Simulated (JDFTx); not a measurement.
SrIr2:

```xyz
6
Lattice="0.0000 3.8500 3.8500 3.8500 0.0000 3.8500 3.8500 3.8500 0.0000" Properties=species:S:1:pos:R:3 pbc="T T T"
Ir    2.8875    0.9625    2.8875
Ir    2.8875    2.8875    0.9625
Ir    0.9625    2.8875    2.8875
Ir    0.9625    0.9625    0.9625
Sr    5.7750    5.7750    5.7750
Sr    3.8500    3.8500    3.8500
```

- Program: JDFTx 1.7.0 (patched build)
- Task: relaxation of cell and atoms
- Functional: LDA
- Potentials or basis: PseudoDojo-SR-LDA-0.4.1-standard
- Cutoff: 925 eV
- Density cutoff: 7401 eV
- k mesh: 3 × 3 × 3
- Occupations: fermi-dirac, width 0.05 eV
- Spin: no spin polarisation

At the start: pressure -7.3 GPa; volume 19.02 Å³/atom.

Question: How do energy, volume and symmetry change on relaxing?

Answer: Over 6 steps the energy falls by 19.9 meV/atom and the volume is 18.19 Å³/atom (-4.4 %); space group Fd-3m (No. 227, to 0.05 Å).

Step by step:
| step | energy change (eV) | largest force (eV/Å) | pressure (GPa) | volume (Å³) |
| --- | --- | --- | --- | --- |
| 1 | 0.0000 | 0.0000 | -7.29 | 114.13 |
| 2 | -0.0329 | 0.0000 | -6.28 | 113.36 |
| 3 | -0.1191 | 0.0000 | 0.35 | 108.90 |
| 4 | -0.1194 | 0.0000 | -0.01 | 109.12 |
| 5 | -0.1194 | 0.0000 | 0.00 | 109.11 |
| 6 | -0.1194 | 0.0000 | 0.00 | 109.11 |

Final structure:
```
Ir Sr
1.0
     0.00000    3.79269    3.79269
     3.79269    0.00000    3.79269
     3.79269    3.79269    0.00000
Ir Sr
4 2
Direct
  0.12500 0.62500 0.12500
  0.12500 0.12500 0.62500
  0.62500 0.12500 0.12500
  0.12500 0.12500 0.12500
  0.75000 0.75000 0.75000
  0.50000 0.50000 0.50000
```

Caveat: the k mesh is coarse (spacing up to 0.47 Å⁻¹), so the values aren't converged.

The LDA cell relaxation behind this (6 atoms in its input) took 2.7 min of wall time on one thread of Intel Xeon 6975P-C (Granite Rapids). Launch command: `jdftx -c 1 -i SrIr2.in -o SrIr2.out`. The host was shared with other jobs, which can slow a run.
